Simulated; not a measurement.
**Energy, volume and coordination in HgSe**

All numbers below come from DFT PBE, scalar-relativistic, plane waves, PAW. Settings: cutoff 420 eV, Γ-centred meshes spaced at most about 0.3 Å⁻¹, and about 0.25 Å⁻¹ or finer for metals (2π included), Gaussian smearing. No spin polarisation.

These are static total energies at zero pressure. Rows are sorted by volume; energies count from the lowest form computed. Coordination counts Se atoms around Hg (those within 1.25 times the shortest such distance or 1.15 times the sum of covalent radii; a plus sign parts nearer from farther groups; the shortest distance is added where it is long for a bond). The table shows 7 of 12 forms computed.

```
row                          form    source  atoms     coordination  V (Å³/atom)  gap on mesh (eV)  ΔE (meV/atom)
  1  caesium chloride type, Pm-3m  invented      2  Hg 8 from 3.1 Å         23.4                 0            562
  2                        P6_422  invented      6             Hg 4         27.3                 0             96
  3                          Imma  invented      4             Hg 4         28.1                 0            310
  4                        P3_121  invented      6             Hg 4         29.6                 0              ?
  5       zinc blende type, F-43m       COD      2             Hg 4         30.7                 0              0
  6                          P2/m  invented      8           Hg 3+1         32.2                 0             22
  7                      P4_2/mnm  invented      8             Hg 4         32.3              0.06             26
```

The cell of row 4:

```
Hg Se
1.0
     6.86897    0.00000    0.00000
    -3.43449    5.94871    0.00000
     0.00000    0.00000    4.34390
Hg Se
3 3
Direct
  0.66376 0.66376 0.00000
  0.33624 0.00000 0.33333
  0.00000 0.33624 0.66667
  0.00000 0.60763 0.16667
  0.39237 0.39237 0.50000
  0.60763 0.00000 0.83333
```

Q: How far above the lowest form does the open row lie?

A: 61 meV/atom, which puts it above row 7 and below row 2. Counting Se atoms around Hg, row 4 and the lowest form (row 5) both have Hg 4. Checks: unstable against strain.

The lowest form is a structure that the Crystallography Open Database (COD) lists.

Spin–orbit coupling, which can matter for Hg, is left out. Cells relaxed within their symmetry can be saddle points. Some candidate types were left out of the draw beforehand, so a known form may be missing.
